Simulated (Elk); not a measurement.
# Cu L3-edge absorption of ZnCu

```
Zn Cu
1.0
     2.92055    0.00000    0.00000
     0.00000    2.92055    0.00000
     0.00000    0.00000    2.92055
Zn Cu
1 1
Cartesian
  1.4603 1.4603 1.4603
  0.0000 0.0000 0.0000
```

Atom numbers follow the list: Zn1, Cu2.

Structure from Materials Project entry mp-987 (possibly hypothetical), not relaxed further.

Computed with Elk 11.2.3 with local patches, DFT, PBE, all-electron APW+lo, Dirac cores, scalar-relativistic bands with second-variational spin-orbit coupling.

Numerical set-up: a Γ-centred 10×10×10 k mesh, Fermi–Dirac smearing of 0.272 eV, R·Kmax = 8 on the mean sphere radius, lmax = 10, no spin polarisation; no run of a second program bears this one out, and levels, gaps and moments can depend on Elk's basis and start; second-variational spin–orbit splittings of p shells run somewhat low.

The Cu 2p shell is put among the bands by a local orbital, and Im ε is summed over dipole transitions between independent particles: no core hole and no many-body shifts, Lorentzian width 0.27 eV, then smoothed by a Gaussian of σ = 0.45 eV. The mean is that of the xx, yy and zz components. Energies count from the threshold (the core level to the lowest empty state), 909 eV on the Kohn–Sham scale; measured edges lie higher. Transitions from the deeper spin–orbit partner start 20.2 eV higher and lie outside the range shown. Heights depend on the basis, and the smearing of the occupations adds weight just under the threshold. Peak positions grow less certain, by 1 to 2 eV, past some 12 eV over an onset, and fine ripples come from the finite k mesh.

Intensity scaled to 100 at the maximum of the mean:

```json
{"E − threshold (eV)": "-1.4", "mean": "9"}
{"E − threshold (eV)": "-0.2", "mean": "42"}
{"E − threshold (eV)": "1.0", "mean": "61"}
{"E − threshold (eV)": "2.2", "mean": "85"}
{"E − threshold (eV)": "3.4", "mean": "89"}
{"E − threshold (eV)": "4.6", "mean": "73"}
{"E − threshold (eV)": "5.8", "mean": "62"}
{"E − threshold (eV)": "7.0", "mean": "61"}
{"E − threshold (eV)": "8.2", "mean": "50"}
{"E − threshold (eV)": "9.3", "mean": "50"}
{"E − threshold (eV)": "10.5", "mean": "42"}
{"E − threshold (eV)": "11.7", "mean": "52"}
{"E − threshold (eV)": "12.9", "mean": "47"}
{"E − threshold (eV)": "14.1", "mean": "52"}
{"E − threshold (eV)": "15.3", "mean": "46"}
{"E − threshold (eV)": "16.5", "mean": "37"}
{"E − threshold (eV)": "17.7", "mean": "37"}
```

Q: List the distinct peaks of the mean spectrum (prominence of 5 units or more within this range), on the full energy grid.

A: 2.8 eV (100), 12.1 eV (53), 14.5 eV (54).

Timing: the Elk run behind this (2 atoms in its input) took 4.7 min of wall time on one thread (processor not recorded).
